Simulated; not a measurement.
# InTe (Pm-3m): reference runs

How does InTe come out in PBE? The cell is run as given and disturbed.

Everything below comes from runs of the program. Logs are shortened: lines on timing, memory, paths and dates and some standing lists are left out, and cuts for length are marked.

## (1) Starting point

It takes space group Pm-3m (No. 221, cubic). The conventional cell has a = 3.882 Å, b = 3.882 Å, c = 3.882 Å, α = 90.00°, β = 90.00°, γ = 90.00°. Te (site symmetry m-3m) has 8 In at 3.36 Å as nearest neighbours. In (site symmetry m-3m) is surrounded by 8 Te at 3.36 Å.

The cell comes from a database or a generator and needn't be the stable form of this composition.

## (2) Single point, PBE

input.yaml reads:

```yaml
crystal:
  lattice:
    - [3.882356, 0.0, 0.0]
    - [0.0, 3.882356, 0.0]
    - [0.0, 0.0, 3.882356]
  atoms:
    - { symbol: Te, position: [0.5, 0.5, 0.5] }
    - { symbol: In, position: [0.0, 0.0, 0.0] }
kpoints:
  mp_grid: { grid: [7, 7, 7] }
scf:
  occupations: { method: fermi_dirac, width: 0.05 }
hamiltonian:
  xc: pbe
  pseudopotentials: { kind: all_electron, lapw: { basis_error: 0.001 } }
output:
  forces: true
  stress: true
  eigenvalues: true
  populations: true
```

Potentials or basis: all-electron LAPW, scalar-relativistic.

The run is started by

```
> dft run input.yaml --threads 1 --pin off --max-ram 3072MiB --backend cpu --events-out ev --progress --plain --runs-dir out
```

The program printed:

```text
Warning: RAYON_NUM_THREADS=1 ignored (pool sized by the plan → 1); use --threads N
Te: projections on atomic orbitals take those of the free atom 1s2 2s2 2p6 3s2 3p6 3d10 4s2 4p6 4d10 5s2 5p4, of charge +0.00 (hamiltonian.pseudopotentials.projection_atoms)
In: projections on atomic orbitals take those of the free atom 1s2 2s2 2p6 3s2 3p6 3d10 4s2 4p6 4d10 5s2 5p1, of charge +0.00 (hamiltonian.pseudopotentials.projection_atoms)
LAPW: plane waves up to 6.414 Å⁻¹, error target 1.0e-3 eV per atom; small_component_spin mean_spin; In in spheres of 1.712 Å, 21 of its electrons in bands, Dirac shells []; Te in spheres of 1.651 Å, 24 of its electrons in bands, Dirac shells [] (how accurate: hamiltonian.pseudopotentials.lapw.basis_error, Limitations)
Engine: dft, aarch64-unknown-linux-gnu
Pseudopotentials: kind: all_electron
Pseudopotential: Te, LAPW, valence charge 24, lapw/all_electron/scalar/gaussian/Te, Koelling and Harmon's equation, gaussian nucleus
Pseudopotential: In, LAPW, valence charge 21, lapw/all_electron/scalar/gaussian/In, Koelling and Harmon's equation, gaussian nucleus
Functional definition: PBE
  parameter kappa = 0.804
  parameter beta = 0.06672455060314922
  exchange = pbe_x(kappa = kappa, mu = beta*pi^2/3)
  correlation = pbe_c(beta = beta)
Crystal: 2 atoms, lattice volume = 58.518 Å³
Basis set: ecut = 156.75193442531494 eV, 251 PW (Γ), exchange–correlation at level 2
Bands: 27, of which v1, the nominal top of the filled ones, is band 23 counted from 1 (22 counted from 0)
Symmetry: 48 space group operations
Space group: Pm-3m (ITA 221), of the structure as read, at distance tolerance 3.9e-5 Å
k-points: 20 of 343
Non-local potential: Te, projectors of the file, none
Non-local potential: In, projectors of the file, none
Initial density: superposition of atomic densities (chi_scale 0.1, normalization cell, long waves kept (reshape's long-wave potential 0.00 eV rms))
Initial wavefunctions: plane waves of lowest kinetic energy (no species holds an atomic orbital)
Functional: x = pbe(κ = 0.804, μ = 0.2195149727645171), c = pbe(β = 0.06672455060314922)
iter 1 solved again at ethr=5.29e-4 eV; its pass at ethr=1.00e-1 eV (dr2=2.38e-1 eV) is discarded
SCF iter   1: F=—  HF=-344930.595256 eV  |F-HF|=—  |Δ(HF+E_count)|=         —  Δρ=1.23e-2  dr2=2.38e-1  ethr=5.29e-4  ⟨swp⟩=2.6  Hψ=3455  notcnv=0
preconditioner: auto → Resta (q_TF=auto, 2.611 Å⁻¹)  ε∞=3.4  [insulator: Δε(μ)=0.135 eV  Ē_g=13.729 eV  σ=0.050 eV  W_gap=0.56  n_scr=18 (ndim 8)  ℏωp=21.2 eV  f_vac=0.000  D(μ)=1.30/eV (n_scr^D=6)  ε∞_Penn≈3.4]
iter 2 solved again at ethr=5.00e-5 eV; its pass at ethr=5.29e-4 eV (dr2=2.25e-2 eV) is discarded
SCF iter   2: F=—  HF=-344930.496415 eV  |F-HF|=—  |Δ(HF+E_count)|=   9.88e-2  Δρ=4.26e-3  dr2=2.25e-2  ethr=5.00e-5  ⟨swp⟩=2.0  Hψ=2839  notcnv=0
preconditioner: auto → Kerker (q_TF=auto, 2.611 Å⁻¹)  [metal: Δε(μ)=0.142 eV  Ē_g=14.041 eV  σ=0.050 eV  W_gap=0.49  n_scr=18 (ndim 8)  ℏωp=21.2 eV  f_vac=0.000  D(μ)=2.17/eV (n_scr^D=18)]
SCF iter   3: F=—  HF=-344930.494548 eV  |F-HF|=—  |Δ(HF+E_count)|=   1.87e-3  Δρ=3.30e-3  dr2=1.64e-2  ethr=5.00e-5  ⟨swp⟩=2.0  Hψ=1638  notcnv=0
SCF iter   4: F=—  HF=-344930.492830 eV  |F-HF|=—  |Δ(HF+E_count)|=   1.72e-3  Δρ=1.21e-3  dr2=2.06e-3  ethr=3.63e-5  ⟨swp⟩=2.0  Hψ=1639  notcnv=0
SCF iter   5: F=—  HF=-344930.493528 eV  |F-HF|=—  |Δ(HF+E_count)|=   6.98e-4  Δρ=3.48e-4  dr2=1.91e-4  ethr=4.59e-6  ⟨swp⟩=2.0  Hψ=1640  notcnv=0
SCF iter   6: F=—  HF=-344930.493525 eV  |F-HF|=—  |Δ(HF+E_count)|=   3.15e-6  Δρ=1.32e-4  dr2=1.34e-5  ethr=4.25e-7  ⟨swp⟩=2.0  Hψ=1640  notcnv=0
SCF iter   7: F=—  HF=-344930.493528 eV  |F-HF|=—  |Δ(HF+E_count)|=   3.36e-6  Δρ=4.59e-5  dr2=1.84e-6  ethr=2.99e-8  ⟨swp⟩=2.0  Hψ=1638  notcnv=0
SCF iter   8: F=—  HF=-344930.493527 eV  |F-HF|=—  |Δ(HF+E_count)|=   5.95e-7  Δρ=2.02e-5  dr2=2.59e-7  ethr=4.08e-9  ⟨swp⟩=2.0  Hψ=1639  notcnv=0
SCF iter   9: F=-344930.493528 eV  HF=-344930.493528 eV  |F-HF|=2.35e-8  |Δ(HF+E_count)|=   1.86e-7  Δρ=7.04e-6  dr2=3.52e-8  ethr=5.75e-10  ⟨swp⟩=3.0  Hψ=1696  notcnv=0
SCF 1 converged in 9 iterations: F = -344930.493528 eV  dr2 = 3.52e-8
SCF converged after 9 iterations
Free energy (F): -344930.493528 eV
Harris-Foulkes:  -344930.493528 eV  (|F-HF|=2.35e-8)
Internal energy: -344930.475710 eV  (E = F + TS)
E sigma→0 (E₀):  -344930.484619 eV
Entropy (-TS):   -0.017817 eV (-8.909 meV/atom)
Fermi energy:    12.251752 eV
--- Per-component energies (eV) ---
  E_band       = -1650.260666
  E_kinetic    = 363242.123038
  E_xc         = -9143.663242
  E_electrostatic = -699028.935506  (all electrons and nuclei)
  E_smearing   = -0.017817  (= −TS)
  E_closure    = 0.000000  (closes the sum)
  E_atoms      = -344924.661949  (free atoms, spherical and without spin; not in F)
  Σ components = -344930.493528   (vs F -344930.493528, Δ=0.00e0)
  Basis errors (estimates in eV, not in F): energy 2.8e-4 per atom: plane waves 2.6e-4 (1.4e-4 summed), levels above the bands 8.4e-57, relativity 2.8e-8, radial functions 1.8e-5, core shells 1.8e-10; eigenvalues (radial functions only) 6.7e-6; not estimated: angular momenta, meshes, grids; target (lapw.basis_error) 1.0e-3; muffin-tin radii In 1.712 Å, Te 1.651 Å
--- Forces (eV/Å), atoms counted from 1 ---
  atom   1  Te     0.00000000     0.00000000     0.00000000
  atom   2  In     0.00000000     0.00000000    -0.00000000
  max |Σ_I F_I| component: 3.91e-30 eV/Å
--- Stress (GPa, compression-positive) ---
        0.103975      -0.000000       0.000000
       -0.000000       0.103975       0.000000
        0.000000       0.000000       0.103975
  P = ⅓ Tr σ = 0.1040 GPa (1.040 kbar)
--- Band table (eV; the first three rows and the last of 20) ---
  k-point 0: bands = ["-147.0149", "-103.1725", "-97.0526", "-97.0526", "-97.0526", "-61.6558", "-61.6558", "-61.6558", "-24.3820", "-24.3820", "-24.3768", "-24.3768", "-24.3768", "-2.2793", "-2.2793", "-2.1876", "-2.1876", "-2.1876", "0.1561", "8.9311", "10.9071", "10.9071", "10.9071", "16.3835", "16.3835", "19.3349", "19.3349"]
  k-point 1: bands = ["-147.0149", "-103.1725", "-97.0526", "-97.0526", "-97.0526", "-61.6558", "-61.6558", "-61.6558", "-24.3819", "-24.3809", "-24.3771", "-24.3771", "-24.3768", "-2.2782", "-2.2643", "-2.1942", "-2.1942", "-2.1872", "0.2978", "8.0748", "11.0824", "11.0824", "11.2749", "16.5423", "17.1264", "18.6497", "18.6497"]
  k-point 2: bands = ["-147.0149", "-103.1725", "-97.0526", "-97.0526", "-97.0526", "-61.6559", "-61.6557", "-61.6557", "-24.3819", "-24.3784", "-24.3777", "-24.3777", "-24.3768", "-2.2760", "-2.2308", "-2.2091", "-2.2091", "-2.1862", "0.6723", "6.6376", "11.5513", "11.5513", "11.9811", "16.0732", "17.0050", "17.2638", "17.2638"]
  k-point 19: bands = ["-147.0149", "-103.1725", "-97.0526", "-97.0526", "-97.0526", "-61.6560", "-61.6560", "-61.6560", "-24.3794", "-24.3794", "-24.3794", "-24.3736", "-24.3736", "-2.2660", "-2.2598", "-2.2598", "-2.1516", "-2.1516", "2.3319", "8.7980", "9.4953", "9.4953", "9.9298", "12.4674", "12.4674", "13.3757", "25.3342"]
--- Löwdin populations: 2 sites ---
  site symbol       q [e]
     0     Te     51.9177
     1     In     49.0235
  spilling = 0.000582 (of n_electrons = 101.000000)
```

It took 6.1 s on 1 thread of Arm Neoverse V1, shared host; peak memory 0.26 GiB.

Results:

```
Free energy            : -344930.4935 eV
Pressure               : 0.1 GPa
Band gap on the k mesh : none (metal or under the smearing width)
```

Spin-orbit coupling is left out, which matters for the levels of Te.

## (3) Single point, PBE (atoms moved at random, drawn with an rms of 0.05 Å)

input.yaml: that of step 2 with these lines changed.

```diff
@@ -6,4 +6,4 @@
   atoms:
-    - { symbol: Te, position: [0.5, 0.5, 0.5] }
-    - { symbol: In, position: [0.0, 0.0, 0.0] }
+    - { symbol: Te, position: [0.502593, 0.50426, 0.498064] }
+    - { symbol: In, position: [0.001359, 0.009914, 0.007565] }
 kpoints:
```

Potentials or basis: all-electron LAPW, scalar-relativistic.

The run is started by

```
> dft run input.yaml --threads 1 --pin off --max-ram 3072MiB --backend cpu --events-out ev --progress --plain --runs-dir out
```

Wall time 76 s (1 thread of Arm Neoverse V1, shared host); peak memory 0.49 GiB.

Results (log left out):

```
Free energy            : -344930.4935 eV
Pressure               : 0.1 GPa
Band gap on the k mesh : none (metal or under the smearing width)
```

Levels at points of the mesh, in eV from the Fermi level:
```
           k point  band 20  band 21  band 22  band 23  band 24  band 25
(0.00, 0.00, 0.00)    -3.32    -1.35    -1.35    -1.34     4.12     4.13
```

Spin-orbit coupling is left out, which matters for the levels of Te.
